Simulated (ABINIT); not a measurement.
# TePtSe (P1) in ABINIT: single point with LDA-PZ

Aim: the single point of TePtSe with LDA-PZ.

All numbers are computed with ABINIT 10.8.3 (patched build); they aren't measurements. Logs are shortened: lines on timing, memory, paths and dates and some standing lists are left out, and cuts for length are marked. The log counts tension as positive stress, the text compression.

## (1) The cell of the first run

The typed cell holds 3 atoms: a = 3.908 Å, b = 3.908 Å, c = 5.342 Å, α = 90.00°, β = 90.00°, γ = 120.00°.

The cell comes from a database or a generator and needn't be the stable form of this composition.

## (2) Single point, LDA-PZ (atoms moved at random)

Contents of run.abi:

```
# Pseudopotentials
pp_dirpath "./"
pseudos "Pt.upf, Se.upf, Te.upf"

# Structure
acell 3*1.0 Angstrom
rprim
     3.9076679000     0.0000000000     0.0000000000
    -1.9538339500     3.3841396700     0.0000000000
     0.0000000000     0.0000000000     5.3424151500
ntypat 3
znucl 78 34 52
natom 3
typat 1 2 3
xred
     0.3347070000     0.6682850000     0.9938540000
     0.6651760000     0.3374840000     0.7594300000
    -0.0038710000     0.0018660000     0.2519030000
chkprim 0
chksymtnons 0
tolsym 1.0e-6

# Plane-wave basis
ecut 40.0

# k points
kptopt 1
ngkpt 6 6 4
nshiftk 1
shiftk 0.0 0.0 0.0

# Exchange and correlation
ixc 2

# Bands and occupations
nband 30
occopt 3
tsmear 0.05 eV

# SCF cycle
nstep 100
tolvrs 1.0e-10

# Output
iomode 3
prtwf 0
prtden 0
prteig 0
prtebands 0
enunit 2
```

Potentials or basis: PseudoDojo NC SR LDA v0.4.1 standard.

Started as:

```
$ abinit run.abi > log 2>&1
```

run.abo:

```text
.Version 10.8.3 of ABINIT
 Symmetries : space group P1 (#  1); Bravais aP (primitive triclinic)
================================================================================
 Values of the parameters that define the memory need of the present run
     intxc =       0    ionmov =       0      iscf =       7    lmnmax =       8
     lnmax =       8     mgfft =      60  mpssoang =       4    mqgrid =    3001
     natom =       3  nloc_mem =       1    nspden =       1   nspinor =       1
    nsppol =       1      nsym =       1    n1xccc =    2501    ntypat =       3
    occopt =       3   xclevel =       1
       mpw =        5783          nfft =      121500          nkpt =          76
================================================================================
================================================================================

--------------------------------------------------------------------------------
------------- Echo of variables that govern the present computation ------------
--------------------------------------------------------------------------------
 -outvars: echo values of preprocessed input variables --------
            acell      1.8897261259E+00  1.8897261259E+00  1.8897261259E+00 Bohr
              amu      1.95080000E+02  7.89600000E+01  1.27600000E+02
          chkprim           0
      chksymtnons           0
             ecut      4.00000000E+01 Hartree
           enunit           2
                       outvar_i_n : Printing only first  50 k-points.
              ixc           2
                       outvar_i_n : Printing only first  50 k-points.
         kptrlatt        6    0    0      0    6    0      0    0    4
          kptrlen      4.03828059E+01
            natom           3
            nband          30
            ngfft          45      45      60
             nkpt          76
            nstep         100
             nsym           1
           ntypat           3
                       prtocc : prtvol=0, do not print more k-points.
           occopt           3
           prtden           0
        prtebands           0
           prteig           0
            prtwf           0
            rprim      3.9076679000E+00  0.0000000000E+00  0.0000000000E+00
                      -1.9538339500E+00  3.3841396700E+00  0.0000000000E+00
                       0.0000000000E+00  0.0000000000E+00  5.3424151500E+00
          spgroup           1
           tolsym      1.00000000E-06
           tolvrs      1.00000000E-10
           tsmear      1.83746611E-03 Hartree
            typat      1  2  3
                       outvars : Printing only first  50 k-points.
[... 137 lines left out ...]
    1      0.00220587852955     2.26156977936595     5.30958066648810
    2      1.93989920626860     1.14209299239028     4.05719033736450
    3     -0.01877243659160     0.00631480462422     1.34577040353045

 cartesian forces (hartree/bohr) at end:
    1     -0.00451740852046     0.00092789680004    -0.00219040021894
    2      0.00162268897280    -0.00087163543129     0.00092969884859
    3      0.00289471954766    -0.00005626136874     0.00126070137035
 frms,max,avg= 2.1159439E-03 4.5174085E-03   6.049E-07  1.918E-07 -4.968E-07 h/b

 cartesian forces (eV/Angstrom) at end:
    1     -0.23229448591450     0.04771437189483    -0.11263490793500
    2      0.08344202190884    -0.04482129599318     0.04780703695738
    3      0.14885246400566    -0.00289307590165     0.06482787097762
 frms,max,avg= 1.0880621E-01 2.3229449E-01   3.111E-05  9.864E-06 -2.554E-05 e/A
 length scales=  1.889726125908  1.889726125908  1.889726125908 bohr
              =  1.000000000000  1.000000000000  1.000000000000 angstroms
 Fermi (or HOMO) energy (hartree) =   0.27378   Average Vxc (hartree)=  -0.41967
 Eigenvalues (hartree) for nkpt=  76  k points:
 kpt#   1, nband= 30, wtk=  0.00694, kpt=  0.0000  0.0000  0.0000 (reduced coord)
  -3.38181   -1.69410   -1.69389   -1.69110   -1.50751   -1.50748   -1.50732   -1.50717
  -1.50713   -1.10345   -1.10341   -1.10266   -1.10257   -1.10231   -0.26713   -0.16022
   0.02997    0.05699    0.05731    0.13538    0.13558    0.17986    0.24482    0.24566
   0.29737    0.32669    0.32758    0.38251    0.43014    0.51516
      occupation numbers for kpt#   1
   2.00000    2.00000    2.00000    2.00000    2.00000    2.00000    2.00000    2.00000
   2.00000    2.00000    2.00000    2.00000    2.00000    2.00000    2.00000    2.00000
   2.00000    2.00000    2.00000    2.00000    2.00000    2.00000    2.00000    2.00000
   0.00001    0.00000    0.00000    0.00000    0.00000    0.00000
 prteigrs : prtvol=0 or 1, do not print more k-points.

 Fermi (or HOMO) energy (eV) =   7.45005   Average Vxc (eV)= -11.41968
 Eigenvalues (   eV  ) for nkpt=  76  k points:
 kpt#   1, nband= 30, wtk=  0.00694, kpt=  0.0000  0.0000  0.0000 (reduced coord)
 -92.02373  -46.09871  -46.09323  -46.01727  -41.02144  -41.02053  -41.01632  -41.01208
 -41.01111  -30.02643  -30.02521  -30.00481  -30.00236  -29.99546   -7.26888   -4.35969
   0.81542    1.55070    1.55937    3.68383    3.68921    4.89420    6.66183    6.68488
   8.09184    8.88959    8.91391   10.40871   11.70459   14.01823
 prteigrs : prtvol=0 or 1, do not print more k-points.

--- !EnergyTerms
iteration_state     : {dtset: 1, }
comment             : Components of total free energy in Hartree
kinetic             :  1.72455141395299E+02
hartree             :  9.46764400461083E+01
xc                  : -7.17529571159624E+01
Ewald energy        : -2.07183071284031E+02
psp_core            :  9.55039039418726E+00
local_psp           : -2.82216901309921E+02
non_local_psp       : -7.20445030159028E+01
internal            : -3.56515460890223E+02
'-kT*entropy'       : -2.63424850088287E-04
total_energy        : -3.56515724315073E+02
total_energy_eV     : -9.70128707710312E+03
band_energy         : -4.14709119827403E+01
...

 Cartesian components of stress tensor (hartree/bohr^3)
  sigma(1 1)=  1.21253249E-04  sigma(3 2)= -4.28595077E-06
  sigma(2 2)=  1.24076896E-04  sigma(3 1)= -7.82348365E-06
  sigma(3 3)=  1.40404223E-04  sigma(2 1)= -5.07473949E-06

-Cartesian components of stress tensor (GPa)         [Pressure= -3.7829E+00 GPa]
- sigma(1 1)=  3.56739375E+00  sigma(3 2)= -1.26097025E-01
- sigma(2 2)=  3.65046831E+00  sigma(3 1)= -2.30174836E-01
- sigma(3 3)=  4.13083487E+00  sigma(2 1)= -1.49303990E-01

== END DATASET(S) ==============================================================
================================================================================

 -outvars: echo values of variables after computation  --------
            acell      1.8897261259E+00  1.8897261259E+00  1.8897261259E+00 Bohr
           etotal     -3.5651572432E+02
            fcart     -4.5174085205E-03  9.2789680004E-04 -2.1904002189E-03
                       1.6226889728E-03 -8.7163543129E-04  9.2969884859E-04
                       2.8947195477E-03 -5.6261368741E-05  1.2607013704E-03
            rprim      3.9076679000E+00  0.0000000000E+00  0.0000000000E+00
                      -1.9538339500E+00  3.3841396700E+00  0.0000000000E+00
                       0.0000000000E+00  0.0000000000E+00  5.3424151500E+00
           strten      1.2125324886E-04  1.2407689597E-04  1.4040422340E-04
                      -4.2859507684E-06 -7.8234836504E-06 -5.0747394901E-06
           xangst      2.2058785295E-03  2.2615697794E+00  5.3095806665E+00
                       1.9398992063E+00  1.1420929924E+00  4.0571903374E+00
                      -1.8772436592E-02  6.3148046242E-03  1.3457704035E+00
             xred      3.3470700000E-01  6.6828500000E-01  9.9385400000E-01
                       6.6517600000E-01  3.3748400000E-01  7.5943000000E-01
                      -3.8710000000E-03  1.8660000000E-03  2.5190300000E-01
 Calculation completed.
```

Run time: 9.4 min. Hardware: 1 thread of Arm Neoverse V2, shared host; peak memory 0.27 GiB.

Results:

```yaml
Free_energy: -9701.2871 eV
Pressure: -3.8 GPa
Largest_force: 0.263 eV/Å
Band_gap_on_the_k_mesh: none (metal or under the smearing width)
Valence_electrons_inside_the_program's_atomic_spheres: Pt 14.48; Se 13.18; Te 11.93
```

Forces in eV/Å, atoms in the order of the input:
```
Pt  -0.232  0.048 -0.113
Se   0.083 -0.045  0.048
Te   0.149 -0.003  0.065
```

Stress tensor (GPa, compression positive):
```
-3.57  0.15  0.23
 0.15 -3.65  0.13
 0.23  0.13 -4.13
```

Levels at points of the mesh, in eV from the Fermi level:
```tsv
k point	band 22	band 23	band 24	band 25	band 26	band 27	band 28	band 29
(0.00, 0.00, 0.00)	-2.56	-0.79	-0.77	0.64	1.44	1.46	2.96	4.25
(0.50, 0.00, 0.00)	-3.42	-3.24	-3.17	-2.84	0.44	2.21	3.99	5.37
(0.00, 0.50, 0.00)	-3.40	-3.24	-3.17	-2.85	0.42	2.22	4.00	5.38
(0.50, 0.50, 0.00)	-3.40	-3.24	-3.20	-2.86	0.43	2.21	4.00	5.37
(0.00, 0.00, 0.50)	-2.69	-1.61	-1.16	-1.16	2.19	2.20	4.34	5.79
(0.50, 0.00, 0.50)	-3.37	-3.14	-2.58	-1.15	0.90	1.28	3.84	4.44
(0.00, 0.50, 0.50)	-3.36	-3.14	-2.58	-1.13	0.91	1.29	3.80	4.42
(0.50, 0.50, 0.50)	-3.36	-3.14	-2.59	-1.15	0.91	1.30	3.82	4.43
```
